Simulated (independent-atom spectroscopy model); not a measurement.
# Electron backscattering and penetration of Yb₂CdSe₄

Material: Yb₂CdSe₄, density 6.714 g/cm³ (from a cell in the Crystallography Open Database). Simulated by single-scattering Monte Carlo in a thick homogeneous target (6000 tracks per energy, so values carry statistical noise): Dirac partial-wave elastic cross sections of free atoms and continuous slowing down by the Joy-Luo formula, without straggling or secondary electrons. Tracks are followed down to 3 % of the beam energy or 100 eV, whichever is larger.

Beam tilt 60° from the normal.

```
beam (keV)  backscatter coefficient  mean exit energy / beam energy  depth holding 99 % of tracks (nm)  median deposition depth (nm)  radius holding 90 % of exits (nm)
         5                     0.56                            0.78                                150                            37                                 90
        20                     0.58                            0.81                               1300                           360                                740
        25                     0.58                            0.81                               1800                           500                               1100
```

Run: 1.3 s of CPU time on 1 thread of Intel(R) Xeon(R) Processor @ 2.60GHz (shared host), peak memory 0.87 GiB.
